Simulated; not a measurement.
Least gaps of 7 solids at two levels of theory, each on its r2SCAN cell, computed with a PAW code; one solid is withheld. Hybrids mostly run on coarser meshes. The set is drawn from solids with one anion, without Pb, Bi, Tl or Hg, whose band edges agree at both levels. Calculated for a static, non-magnetic cell.

```csv
solid,PBE (eV),HSE06 (eV),"edges, PBE"
CaZnF4 (I4_1/a),5.39,7.76,Γ
KRb2InF6 (I4/m),5.63,7.63,N → Γ
ScF3 (Pm-3m),6.28,8.80,R → Γ
KRb2ScF6 (Fm-3m),6.64,8.68,Γ
KRb2ScF6 (I4/m),6.77,8.82,N → Γ
KMgF3 (cubic perovskite),7.37,9.61,R → Γ
```

Question: Fit a straight line y = a x + b, with x the PBE gap and y the HSE06 gap.

Answer: n = 6, Σx = 38.080, Σy = 51.300, Σx² = 244.427, Σxy = 328.220. Then a = (nΣxy − ΣxΣy)/(nΣx² − (Σx)²) = 0.960 and b = (Σy − aΣx)/n = +2.458 eV. The standard error of a is 0.140, and the residuals are CaZnF4 +0.13, KRb2InF6 -0.23, ScF3 +0.31, KRb2ScF6 -0.15, KRb2ScF6 -0.14, KMgF3 +0.08 eV.

Question: NaF (Fm-3m) has a PBE gap of 6.46 eV. Predict its HSE06 gap.

Answer: 0.960 × 6.46 + (2.458) = 8.66 eV; the run gives 8.63 eV. The miss, -0.03 eV, is within the scatter of the fitted rows (largest residual 0.31 eV).

Question: Is the correction a rigid shift, or does it grow with the gap?

Answer: The slope, 0.960 ± 0.140, can't be told from one, so these rows are served by a rigid shift of +2.20 eV. The row-by-row corrections run from +2.00 to +2.52 eV.

No spin-orbit coupling is included; it can move band edges with weight on the heavy atoms by tenths of an eV.

The meshes of the hybrids are coarse, so their gaps aren't converged to the digits shown.

Cost: 31 timed runs behind this (inputs of 2 to 12 atoms) took 1.1 s to 6.1 min of wall time each (median 12 s), on 2 to 4 threads of various AMD EPYC, Arm Neoverse and Intel Xeon processors (where recorded), plus one NVIDIA H100 GPU for 3 of the runs. Some hosts were shared, so the times are rough. The program was a development build.
